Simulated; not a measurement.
# SiO2: tests of the settings, part 2 of 2

Aim, for SiO2: sweep the occupation rule and width, then make a cell with atoms moved and axes strained at random.

DFT LDA, scalar-relativistic, plane waves, PAW. The steps go on from the part before.

## Step 12: Atoms moved at random, cell strained

input.yaml

```yaml
crystal:
  lattice:
    - [-2.3885848797, 2.4146137571, 3.7697606263]
    - [2.3704856368, -2.3478870885, 3.715972978]
    - [2.4211115729, 2.3804137817, -3.7274496093]
  atoms:
    - { symbol: Si, position: [-0.0307515946, -0.0022305666, -0.0007496808] }
    - { symbol: Si, position: [0.7266070421, 0.2897720004, 0.5390523173] }
    - { symbol: O, position: [0.9500067252, 0.6383290985, 0.8484468233] }
    - { symbol: O, position: [0.3664321211, 0.2330867362, 0.3625046623] }
    - { symbol: O, position: [0.7375185214, 0.1218099156, 0.1393711296] }
    - { symbol: O, position: [0.8822663358, 0.0196771364, 0.644932095] }
basis:
  ecutwfc: 420
kpoints:
  mp_grid: { grid: [6, 6, 8] }
hamiltonian:
  xc: lda
scf:
  occupations: { method: gaussian, width: 0.02 }
output:
  forces: true
  stress: true
  eigenvalues: true
```

On the command line:

```console
> dft run input.yaml --threads 1 --pin off --max-ram 2560MiB --backend cpu --events-out ev --progress --plain --runs-dir out
```

Standard output:

```text
Warning: RAYON_NUM_THREADS=1 ignored (pool sized by the plan → 1); use --threads N
Engine: dft, x86_64-unknown-linux-gnu
Pseudopotentials: kind: paw
Pseudopotential: Si, paw, valence charge 4, recommended cutoff 420 eV (normal), Si.paw
Pseudopotential: O, paw, valence charge 6, recommended cutoff 420 eV (normal), O.paw
Functional definition: SPW92
  exchange = slater_x
  correlation = pw_c
Crystal: 6 atoms, lattice volume = 85.984 Å³
Basis set: ecut = 420 eV, 1675 PW (Γ)
Bands: 22, of which v1, the nominal top of the filled ones, is band 16 counted from 1 (15 counted from 0)
Symmetry: 1 space group operations
Space group: P1 (ITA 1), of the structure as read, at distance tolerance 4.4e-5 Å
k-points: 148 of 288 (time reversal used)
Non-local potential: Si, projectors of the file, l = 0: 2, l = 1: 2, l = 2: 2
Non-local potential: O, projectors of the file, l = 0: 2, l = 1: 2, l = 2: 1
PAW form: soft (Blöchl's): semilocal exchange-correlation on the pseudo side does not see the compensation charge
PAW frozen core: Si, regenerated for the run's functional, and the local potential with it (the file was generated under x = pbe(κ = 0.804, μ = 0.2195149727645171), c = pbe(β = 0.06672455060314922))
PAW frozen core: O, regenerated for the run's functional, and the local potential with it (the file was generated under x = pbe(κ = 0.804, μ = 0.2195149727645171), c = pbe(β = 0.06672455060314922))
PAW one-centre angular grid: Si, 110 points (default); XC on 64 Gauss nodes
PAW one-centre angular grid: O, 110 points (default); XC on 64 Gauss nodes
Initial density: superposition of atomic densities (neutral atoms: chi_scale 0, normalization atom), corrected by the library's trained network
Initial wavefunctions: pseudopotential atomic-orbital guess
Functional: x = slater, c = lda
SCF iter   1: F=—  HF=-3444.202192 eV  |F-HF|=—  |Δ(HF+E_count)|=         —  Δρ=1.17e-2  dr2=1.05e-1  ethr=1.77e-3  ⟨swp⟩=7.3  Hψ=19665  notcnv=0  defer=8
preconditioner: auto → none  [insulator: Δε(μ)=5.272 eV  Ē_g=16.274 eV  σ=0.020 eV  W_gap=1.00  n_scr=14 (ndim 8)  ℏωp=22.7 eV  f_vac=0.229  D(μ)=0.00/eV (n_scr^D=0)  ε∞_Penn≈2.9]
SCF iter   2: F=—  HF=-3444.177180 eV  |F-HF|=—  |Δ(HF+E_count)|=   2.50e-2  Δρ=5.69e-3  dr2=1.36e-2  ethr=3.27e-4  ⟨swp⟩=2.0  Hψ=6781  notcnv=0  defer=258
SCF iter   3: F=—  HF=-3444.172684 eV  |F-HF|=—  |Δ(HF+E_count)|=   4.50e-3  Δρ=1.47e-3  dr2=7.37e-4  ethr=4.25e-5  ⟨swp⟩=2.0  Hψ=5404  notcnv=0  defer=110
automatic band count: iteration 3 solves 21 bands in place of 22: the levels show a gap, and the empty bands left out lie too high to hold charge; the band table lists the bands solved (type scf.n_extra_bands for more)
SCF iter   4: F=—  HF=-3444.172543 eV  |F-HF|=—  |Δ(HF+E_count)|=   1.41e-4  Δρ=7.37e-4  dr2=3.72e-4  ethr=2.30e-6  ⟨swp⟩=2.0  Hψ=5359  notcnv=0  defer=110
SCF iter   5: F=—  HF=-3444.172438 eV  |F-HF|=—  |Δ(HF+E_count)|=   1.05e-4  Δρ=5.95e-5  dr2=1.82e-6  ethr=1.16e-6  ⟨swp⟩=2.0  Hψ=4824  notcnv=0  defer=110
SCF iter   6: F=—  HF=-3444.172438 eV  |F-HF|=—  |Δ(HF+E_count)|=   6.05e-8  Δρ=2.60e-5  dr2=2.92e-7  ethr=5.67e-9  ⟨swp⟩=2.0  Hψ=5310  notcnv=0  defer=110
SCF iter   7: F=—  HF=-3444.172438 eV  |F-HF|=—  |Δ(HF+E_count)|=   2.39e-8  Δρ=1.29e-5  dr2=1.04e-7  ethr=3.13e-10  ⟨swp⟩=9.8  Hψ=15832  notcnv=0
SCF iter   8: F=-3444.172438 eV  HF=-3444.172438 eV  |F-HF|=1.42e-9  |Δ(HF+E_count)|=   2.31e-8  Δρ=2.89e-6  dr2=2.30e-9  ethr=3.13e-10  ⟨swp⟩=4.8  Hψ=11052  notcnv=0
SCF 1 converged in 8 iterations: F = -3444.172438 eV  dr2 = 2.30e-9
SCF converged after 8 iterations
Free energy (F): -3444.172438 eV
Harris-Foulkes:  -3444.172438 eV  (|F-HF|=1.42e-9)
Internal energy: -3444.172438 eV  (E = F + TS)
E sigma→0 (E₀):  -3444.172438 eV
Fermi energy:    3.681127 eV
--- Per-component energies (eV) ---
  E_band       = -187.451356
  E_kinetic    = 803.245919
  E_local      = -2284.709367  (includes V_loc(G=0)·N_el)
  E_nonlocal   = 252.797968
  E_hartree    = 835.592892
  E_xc         = -402.067845
  E_vxc        = -470.492844  (∫ρ·V_xc dr)
  E_paw        = -1566.564338  (= ΣΔE_a)
  E_vpaw       = -159.489007  (= ΣTr[D̂ρ^β])
  E_aug_tail   = 0.010551  (compensation charges beyond the density's cutoff)
  E_ewald      = -1083.034566
  E_core_change = 0.556347  (= ΣΔE_core)
  E_smearing   = -0.000000  (= −TS)
  E_closure    = -0.000000  (closes the sum)
  Σ components = -3444.172438   (vs F -3444.172438, Δ=0.00e0)
--- Forces (eV/Å), atoms counted from 1 ---
  atom   1  Si     3.91657088    -0.81323160     4.29121680
  atom   2  Si    -7.90708657     1.93480001    -0.18911697
  atom   3  O     -0.35747316     2.67688787    -0.05815050
  atom   4  O      1.02716342    -3.95696547    -3.59034713
  atom   5  O      1.46596280     0.54956683    -0.13509423
  atom   6  O      1.85485933    -0.39104430    -0.31849349
  max |Σ_I F_I| component: 1.45e-5 eV/Å
--- Stress (GPa, compression-positive) ---
        7.674855      -4.192775      12.366104
       -4.192776       2.424493       5.007203
       12.366103       5.007203       5.213082
  P = ⅓ Tr σ = 5.1041 GPa (51.041 kbar)
--- Band table (eV; the first three rows and the last of 148) ---
  k-point 0: bands = ["-18.7180", "-16.7137", "-15.7138", "-15.2608", "-8.5491", "-5.0964", "-4.6206", "-4.2593", "-2.0345", "-1.7447", "-0.9746", "-0.7098", "-0.5649", "0.1956", "0.9080", "0.9688", "6.3935", "9.1336", "11.1974", "11.4700", "11.6194"]
  k-point 1: bands = ["-18.6698", "-16.7502", "-15.7296", "-15.3170", "-8.3942", "-5.1746", "-4.5349", "-4.2172", "-2.1237", "-1.7077", "-1.0731", "-0.7681", "-0.6130", "0.2265", "0.8629", "0.9261", "6.7464", "9.3628", "10.7713", "11.3747", "11.8305"]
  k-point 2: bands = ["-18.5404", "-16.8549", "-15.7730", "-15.4388", "-7.9753", "-5.4188", "-4.3254", "-4.0919", "-2.3198", "-1.6717", "-1.2914", "-1.0639", "-0.5121", "0.2858", "0.7440", "0.8287", "7.6364", "9.9044", "10.4022", "10.9822", "11.9338"]
  k-point 147: bands = ["-18.3092", "-17.1581", "-15.6807", "-15.6371", "-6.9275", "-6.0400", "-4.1825", "-3.5843", "-2.3573", "-2.1932", "-1.6179", "-1.1885", "-0.5784", "-0.2408", "0.6306", "0.8171", "8.8968", "9.4242", "10.6873", "10.9204", "12.3066"]
```

It took 16 s on 1 thread of Oxide Virtual Turin-like (Zen 5), shared host; peak memory 0.49 GiB.

The change: all atoms moved at random (spread 0.1 Å), cell strained at random (1 %), on a 6×6×8 mesh.

This run gives -574.0287 eV/atom at zero smearing, pressure 5.10 GPa, largest force 8.143 eV/Å and a gap of 5.42 eV on the mesh.

## Step 13: What came out

What follows sums up all 2 parts.

| quantity | value |
| --- | --- |
| largest energy shift, occupation rule and width | 759 meV/atom at Fermi–Dirac 2.34 |
| displaced cell | pressure 5.1 GPa, gap on the mesh 5.42 eV |

In words: Smearing shifts the free energy by as much as 1139 meV/atom (Fermi–Dirac 2.34); extrapolating to zero width leaves 759 at most. Where the width is not small against the gap, electrons are moved across it and the extrapolation fails.
